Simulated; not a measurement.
The calculation used DFT PBE, scalar-relativistic, plane waves, PAW. Settings: cutoff 420 eV, Γ-centred meshes spaced at most about 0.3 Å⁻¹, and about 0.25 Å⁻¹ or finer for metals (2π included), Gaussian smearing. No spin polarisation.

Each guess is relaxed in cell and atoms at zero pressure, on a coarse mesh first where it starts far from rest and then on a converged one. The steps can't lower the symmetry of the start, but it can rise. Energies are static (0 K, no zero-point motion).

This guess for SnP3 isn't its lowest structure:

```yaml
crystal:
  lattice:
    - [-2.56232, 2.56232, 4.08552]
    - [2.56232, -2.56232, 4.08552]
    - [2.56232, 2.56232, -4.08552]
  atoms:
    - { symbol: Sn, position: [0.00000, 0.00000, 0.00000] }
    - { symbol: P, position: [0.74583, 0.74583, 0.00000] }
    - { symbol: P, position: [0.25417, 0.25417, 0.00000] }
    - { symbol: P, position: [0.50000, 0.50000, 0.00000] }
```

Task: What does it relax into?

Result: I4/mmm at 26.8 Å³/atom → I4/mmm at 18.6 Å³/atom. Conventional cell: a = 3.779 Å, c = 10.425 Å. Around Sn lie 6 P at 2.67–2.69 Å; around P on a site of symmetry 4mm lie 1 P at 2.52 Å, 4 P at 2.68 Å and 1 Sn at 2.69 Å; P on a site of symmetry 4/mmm is surrounded by 2 P at 2.52 Å and 4 Sn at 2.67 Å.

```
Sn P
1.0
    -1.88968    1.88968    5.21238
     1.88968   -1.88968    5.21238
     1.88968    1.88968   -5.21238
Sn P
1 3
Cartesian
  0.0000 0.0000 0.0000
  0.0000 0.0000 7.7319
  0.0000 0.0000 2.6929
  0.0000 0.0000 5.2124
```

Task: How far does this end lie above the lowest form of SnP3 relaxed in the same way, and what is that form?

Result: It lies 238 meV/atom above the lowest of the 9 forms computed, a structure that the Crystallography Open Database (COD) lists. Space group R-3m (No. 166), trigonal, a = 7.443 Å, c = 10.829 Å. Around Sn lie 3 P at 2.71 Å and 3 P at 2.97 Å; around P lie 2 P at 2.24 Å, 1 Sn at 2.71 Å and 1 Sn at 2.97 Å. That form has 21.6 Å³/atom and no gap on its mesh, nor has the guess's end. Counting P atoms around Sn (those within 1.25 times the shortest such distance or 1.15 times the sum of covalent radii, 1.27 where that leaves under three; a plus sign parts nearer from farther groups), the guess's end has Sn 6 and the lowest form has Sn 3+3. The lowest form holds P–P units of three or more atoms (shortest 2.24 Å); in the guess's end the shortest P–P distance is 2.52 Å, near bonding range too.

In I4/mmm an odd number of electrons in the primitive cell allows no gap without spin; a larger cell or a magnetic state could open one. Some candidate types were left out of the draw beforehand, so a known form may be missing.
